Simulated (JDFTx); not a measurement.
BaO under changes of volume

One of the cells (20.797 Å³/atom); the others are scaled copies at fixed shape and fractional positions:

```
Ba O
1.0
     0.00000    2.75000    2.75000
     2.75000    0.00000    2.75000
     2.75000    2.75000    0.00000
Ba O
1 1
Cartesian
  0.0000 0.0000 0.0000
  2.7500 2.7500 2.7500
```

| Item | Value |
| --- | --- |
| Program | JDFTx 1.7.0 (patched build) |
| Functional | RPBE |
| Potentials or basis | PseudoDojo-SR-PBE-0.5-standard |
| Cutoff | 1143 eV |
| Density cutoff | 9143 eV |
| k mesh | 8 × 8 × 8 |
| Occupations | fermi-dirac, width 0.05 eV |
| Spin | no spin polarisation |

```csv
volume (Å³/atom),energy over the lowest point (meV/atom),pressure (GPa),gap on the mesh (eV)
19.549,?,?,?
19.965,58.03,8.9,1.98
20.381,37.64,6.9,2.06
20.797,22.08,5.1,2.13
21.213,10.90,3.5,2.19
21.629,3.67,2.1,2.25
22.045,0.00,0.8,2.31
```

Question: What does the run at 19.549 Å³/atom give?

Answer: Energy over the lowest point 83.91 meV/atom; pressure 11.1 GPa; gap on the mesh 1.89 eV.

Worked out: A Birch-Murnaghan fit of order 3 (a polynomial in V^(-2/3)) to the other rows has its minimum at 22.31 Å³/atom, just outside them, with B0 = V·E''(V) = 62 GPa and B' = 4.4. It gives 83.79 meV/atom at 19.549 Å³/atom, against the run's 83.91, and -dE/dV = 11.0 GPa, against 11.1. A straight line through the other rows of the gap, of slope 3.29 eV per unit of ln V (its deformation potential), extrapolates to 1.92 eV, against the run's 1.89.

Energies are extrapolated to zero smearing.

Caveats: the potentials were made for another functional, which shifts forces and pressure; spin-orbit coupling is left out, which moves the levels of the heavy elements.

A mesh can miss the band edges.

Cost: 7 timed runs behind this (RPBE equation of state; inputs of 2 atoms) needed 7.7 to 8.2 min of wall time each (median 7.8 min), on one thread of Arm Neoverse N1. Launch command: `jdftx -c 1 -i BaO.in -o BaO.out`. The hosts were shared with other jobs, which can slow a run.
